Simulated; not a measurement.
**H₂S: energy along a strain**

H₂S, Fm-3m, a = 5.797 Å (as given, not relaxed at this level: -17.2 GPa). The structure is a COD entry; whether it is the stable form wasn't checked. The program: LDA, PAW, 420 eV, Γ-centred 14×14×14 mesh on 3 atoms, Gaussian smearing 0.15 eV; no spin polarisation. Cell vectors (Å): 0.000 2.898 2.898; 2.898 0.000 2.898; 2.898 2.898 0.000. The cell is strained by x per cent times the pattern (0 0 0 0 0 1) in the order xx yy zz yz xz xy (engineering shears), with fractional coordinates held. y is the free energy over the start, V0 = 16.234 Å³/atom. Symmetry makes y even in x.

```
x (%) y (meV/atom)
-2.00             ?
-1.00         -0.21
 0.00          0.00
 0.25         -0.01
 0.50         -0.05
 0.75         -0.12
 1.25         -0.32
 1.50         -0.47
 1.75         -0.64
```

Problem. Fit y = c2 x² + c4 x⁴ to the other rows, get the stiffness along the pattern, and predict the missing energy.

Solution. Least squares on the rows shown. y = −0.2066 x² − 0.0007554 x⁴. The clamped-ion stiffness p·C·p = 2 × -2.066 eV × 160.2 / 16.234 Å³ = -41 GPa, which is C66 in these axes (C44 of the cubic crystal) (second derivative at the start, which stands under stress). At x = -2.00 the fit asked for gives -0.84 meV/atom. The run gave -0.83 meV/atom, so the fit is 0.01 meV/atom too low, a small miss on the scale of the series.

Run times: 9 of the runs behind this (LDA single point; inputs of 3 atoms) took 1.6 to 6.3 s of wall time each (median 6.2 s), on one thread (processor not recorded). The program was a development build.
